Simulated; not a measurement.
# NiO$_{2}$ (R-3m)

Theory: DFT PBE+D3(BJ), scalar-relativistic, plane waves, PAW.

Plane waves to 420 eV, a k mesh through Γ of 12×12×12 on the computed 3-atom cell and Gaussian smearing (0.02 eV); no spin polarisation.

The structure is relaxed at this level of theory with its symmetry kept. Whether it is the stable form of this composition wasn't checked.

```
Ni O
1.0
     1.40532    0.81136    4.81457
    -1.40532    0.81136    4.81457
     0.00000   -1.62272    4.81457
Ni O
1 2
Direct
  0.00000 0.00000 0.00000
  0.60130 0.60130 0.60130
  0.39870 0.39870 0.39870
```

Question: Kohn–Sham band gap?

Answer: 0.96 eV, indirect from (0.401, -0.474, -0.474) to (0.128, 0.404, 0.404).

Question: Löwdin character of the top 1 eV of the valence band?

Answer: O 2p 50 %, Ni 3d 48 %.

Question: Löwdin character of the lowest 1 eV of the conduction band?

Answer: O 2p 54 %, Ni 3d 43 %.

Question: Electron masses at the edge by Cartesian direction of the standard setting (m_e; degenerate bands sorted by energy; no spin-orbit coupling)?

Answer: x: 0.75; y: 1.1; z: 1.4.

Question: Hole masses at the edge by Cartesian direction of the standard setting (m_e; degenerate bands sorted by energy; no spin-orbit coupling)?

Answer: x: 2.1; y: 6.2; z: 4.5.

Question: Electronic dielectric constant xx, yy, zz of the standard setting (independent particles)?

Answer: 15.6, 15.6, 7.9.

Question: Bader charges (e)?

Answer: Ni (1 in the cell) 1.43, O (2 in the cell) -0.72.

A ferromagnetic start lost its moments in a first run, so spin was left out; other magnetic orders weren't tried.

Cost: 12 of the runs behind this (inputs of 3 atoms) took 9.1 s to 5.2 min of wall time each (median 2 min), on 1 to 2 threads of Intel Xeon Platinum 8259CL (Skylake/Cascade Lake) or Intel Xeon at 2.5 GHz (Skylake/Cascade Lake). For example: PBE+D3(BJ) cell relaxation, 9.1 s on 2 threads; PBE+D3(BJ) fixed-volume relaxation (7 runs), 76 s to 2.9 min each on one thread. This isn't a like-for-like benchmark. The hosts were shared, so the times are rough. The program was a development build.
